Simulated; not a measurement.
# LaAl2Ge2 (P-3m1): other levels of theory at one geometry

An exercise on one series of results from a longer session: the logs are not shown, and one member is left open.

Method: DFT at several levels, plane waves, PAW.

1 further run of the same task is left out (it didn't finish).

## The starting structure

Symmetry: P-3m1, No. 164, trigonal system. Conventional cell: a = 4.322 Å, b = 4.322 Å, c = 7.041 Å, α = 90.00°, β = 90.00°, γ = 120.00°. La (site symmetry -3m) is surrounded by 6 Ge at 3.14 Å and 6 Al at 3.57 Å. Al (site symmetry 3m) is surrounded by 4 Ge at 2.58 to 2.59 Å. Ge (site symmetry 3m) is surrounded by 4 Al at 2.58 to 2.59 Å.

As a file:

```cif
data_structure
_symmetry_space_group_name_H-M 'P 1'
_symmetry_Int_Tables_number 1
_cell_length_a 4.3224
_cell_length_b 4.3224
_cell_length_c 7.0415
_cell_angle_alpha 90.000
_cell_angle_beta 90.000
_cell_angle_gamma 120.000
_cell_volume 113.93
loop_
_atom_site_label
_atom_site_type_symbol
_atom_site_fract_x
_atom_site_fract_y
_atom_site_fract_z
_atom_site_occupancy
La1 La 0.00000 0.00000 0.00000 1
Al1 Al 0.33333 0.66667 0.63820 1
Al2 Al 0.66667 0.33333 0.36180 1
Ge1 Ge 0.33333 0.66667 0.27007 1
Ge2 Ge 0.66667 0.33333 0.72993 1
```

An earlier run at PBE left this cell at 22.787 Å³/atom and -0.01 GPa (8×8×4 mesh), metallic.

Levels to run: PBE+SOC; r²SCAN; PBEsol; LDA. Hardware: 4 threads of Intel Xeon 6975P-C (Granite Rapids), shared host.

The first run:

The input, input.yaml:

```yaml
crystal:
  lattice:
    - [4.3224172297, 0.0, 0.0]
    - [-2.1612086149, 3.7433231267, 0.0]
    - [0.0, 0.0, 7.0414872369]
  atoms:
    - { symbol: La, position: [0.0, 0.0, 0.0] }
    - { symbol: Al, position: [0.3333333333, 0.6666666667, 0.6382024214] }
    - { symbol: Al, position: [0.6666666667, 0.3333333333, 0.3617975786] }
    - { symbol: Ge, position: [0.3333333333, 0.6666666667, 0.2700736059] }
    - { symbol: Ge, position: [0.6666666667, 0.3333333333, 0.7299263941] }
basis:
  ecutwfc: 420
  ecutrho_ratio: 4
kpoints:
  mp_grid: { grid: [8, 8, 4] }
hamiltonian:
  xc: pbe
scf:
  occupations: { method: gaussian, width: 0.05 }
output:
  forces: true
  stress: true
  eigenvalues: true
  populations: true
  hubbard: { sites: [{ species: La, l: f }] }
  dos: { projected: true, de: 0.02 }
  write_density: true
  write_potential: true
  elf: true
  volumetric_format: npy
magnetization:
  noncollinear: true
  spin_orbit: true
```

Launch:

```console
$ dft run input.yaml --threads 4 --pin off --max-ram 8192MiB --backend cpu --events-out ev --progress --plain --runs-dir out
```

Steps of the session up to this table: PBE+SOC; r²SCAN; PBEsol; LDA.

One of the session's tables, all rows but one given; the rest of the session is left out.

| level | pressure (GPa) |
| --- | --- |
| PBE | 0.0 |
| LDA | -4.2 |
| PBEsol | ? |
| PBE+SOC | 0.0 |
| r²SCAN | -1.1 |

Q: Estimate the row for PBEsol from the others.

**Answer.** pressure (GPa): -2.5. In the column «pressure (GPa)» it lies between LDA (-4.2) and r²SCAN (-1.1).

The pressure runs from -4.2 GPa (LDA) to 0.0 GPa (PBE); a negative pressure means that level wants a smaller cell, a positive one a larger cell. Total energies of different levels have different zeros and can't be compared.
